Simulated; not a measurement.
ZnH₃CNO₃, one structure, two calculations

Cell: a Materials Project structure (computed, not necessarily an observed phase), atoms as given.

```cif
data_ZnH3CNO3
_symmetry_space_group_name_H-M 'Pna2_1'
_symmetry_Int_Tables_number 33
_cell_length_a 9.3543
_cell_length_b 7.4940
_cell_length_c 5.3238
_cell_angle_alpha 90.000
_cell_angle_beta 90.000
_cell_angle_gamma 90.000
loop_
_atom_site_label
_atom_site_type_symbol
_atom_site_symmetry_multiplicity
_atom_site_Wyckoff_symbol
_atom_site_fract_x
_atom_site_fract_y
_atom_site_fract_z
Zn Zn 4 a 0.6475 0.6750 0.7577
H5 H 4 a 0.8882 0.4545 0.5513
H9 H 4 a 0.0379 0.3589 0.4577
H13 H 4 a 0.9404 0.2669 0.6840
C C 4 a 0.8809 0.8519 0.5170
N N 4 a 0.9361 0.3345 0.5171
O25 O 4 a 0.5154 0.6138 0.4869
O29 O 4 a 0.8428 0.7120 0.6410
O33 O 4 a 0.7139 0.4533 0.9210
```

One atom of each set is listed.

First run. Method: Kohn–Sham DFT, PBE, plane waves and PAW, scalar-relativistic, 420 eV cutoff, Γ-centred 3×3×4 k-points, Fermi–Dirac smearing 0.02 eV.

```
site  V_zz (10²¹ V/m²)     η
  Zn              3.83  0.87
  H5              3.32  0.06
  H9              3.41  0.09
 H13              3.25  0.06
   C              2.37  0.15
   N             -4.03  0.02
 O25             12.14  0.75
 O29             11.82  0.59
 O33             11.05  0.66
```

Second run. The same atoms and settings, except that the functional is r2SCAN and the cutoff is 500 eV.

Problem. What does the second run give?

Solution. 

```tsv
site	V_zz	η	change of V_zz
Zn	3.95	0.87	+0.12
H5	3.26	0.07	-0.06
H9	3.35	0.09	-0.06
H13	3.19	0.07	-0.06
C	2.89	0.13	+0.52
N	-4.29	0.02	-0.26
O25	12.57	0.74	+0.43
O29	12.21	0.62	+0.39
O33	11.45	0.68	+0.40
```

The largest change of V_zz is on C, from 2.37 to 2.89. In per cent, |V_zz| changes by +3 on Zn, -2 on H, +22 on C, +6 on N, +3 to +4 on O (all sites that start above 0.5).

The lattice is static: at room temperature NH₃ may turn and average the couplings of its hydrogen.
For the first run: At this cell the principal stresses reach 5 GPa in size with PBE, which can matter for small gradients. The largest force is 0.4 eV/Å, so the atoms aren't at the calculated equilibrium and relaxing them would move these values.
For the second run: With these PAW files V_zz is typically within 2 to 3 % of all-electron values, but misses above 10 % occur on Zn.

Of two timed runs behind this (inputs of 36 atoms), the shorter took 1.7 min of wall time and the longer 2.9 min, on one thread of Arm Neoverse V2. Launch command: `dft run input.yaml --threads 1 --pin off --max-ram 2560MiB --backend cpu --events-out ev --progress --plain --runs-dir out`. The hosts were shared with other jobs. The program was a development build.
